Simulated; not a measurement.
## RbCrO3F: Cr-53 NMR of the central transition

Cell: a Materials Project structure (computed, not necessarily an observed phase).

Space group P2_12_12_1 (No. 19); a = 7.1350, b = 7.8289, c = 8.1156 Å.

```csv
site,Wyckoff,site symmetry,x,y,z
Rb,4a,1,0.2497,0.8983,0.6288
Cr,4a,1,0.2445,0.3983,0.6203
O9,4a,1,0.2441,0.2667,0.4656
O13,4a,1,0.2460,0.2906,0.7917
O17,4a,1,0.0596,0.5195,0.6141
F,4a,1,0.9511,0.9682,0.3860
```

One atom of each set is listed.

All values are calculated (DFT, r2SCAN, plane waves and PAW, scalar-relativistic, 500 eV cutoff, Γ-centred 3×3×3 k-points, Fermi–Dirac smearing 0.02 eV), not measured.

Cr-53 has I = 3/2 and Q = -150.0 mb (Pyykkö 2018); at 14.1 T its Larmor frequency is ν₀ = 34.0 MHz. Only the quadrupole interaction is simulated: positions count from each site's isotropic chemical shift, and shift anisotropy, dipolar and J coupling are left out.

**Question.** Simulate the second-order pattern (static powder, Gaussian broadening 70 kHz) of site Cr (3 O at 1.62–1.63 Å, 1 F at 1.81 Å).

**Answer.** The calculation gives C_Q = -16.9 MHz and η = 0.10, so ν_Q = 8.47 MHz and the centre of gravity lies at -6226 ppm (-212 kHz).

offset (kHz), height and a bar:
```
   -850.8          0 
   -816.2          5 #
   -781.5         25 #######
   -746.9         54 ################
   -712.2         73 ######################
   -677.6         88 ##########################
   -643.0        100 ##############################
   -608.3         93 ############################
   -573.7         76 #######################
   -539.0         65 ###################
   -504.4         59 ##################
   -469.7         54 ################
   -435.1         51 ###############
   -400.5         49 ###############
   -365.8         47 ##############
   -331.2         45 ##############
   -296.5         44 #############
   -261.9         43 #############
   -227.2         42 #############
   -192.6         42 ############
   -158.0         41 ############
   -123.3         41 ############
    -88.7         41 ############
    -54.0         41 ############
    -19.4         39 ############
     15.2         35 ##########
     49.9         33 ##########
     84.5         34 ##########
    119.2         35 ###########
    153.8         37 ###########
    188.5         40 ############
    223.1         43 #############
    257.7         48 ##############
    292.4         57 #################
    327.0         74 ######################
    361.7         89 ###########################
    396.3         72 ######################
    431.0         32 #########
    465.6          6 ##
    500.2          0
```

At Cr V_zz points along its one bond to F (within 4°).

With ν_Q/ν₀ up to 0.25, terms beyond second order are no longer negligible.

At this cell the principal stresses reach 5 GPa in size with r2SCAN, which can matter for small gradients. The largest force is 1.3 eV/Å, so the atoms aren't at the calculated equilibrium and relaxing them would move these values.

Cost: the run behind this (24 atoms in its input) needed 2.4 min on one thread of Arm Neoverse V2. Command: `dft run input.yaml --threads 1 --pin off --max-ram 2560MiB --backend cpu --events-out ev --progress --plain --runs-dir out`. The host was shared, so the time is rough. The program was a development build.
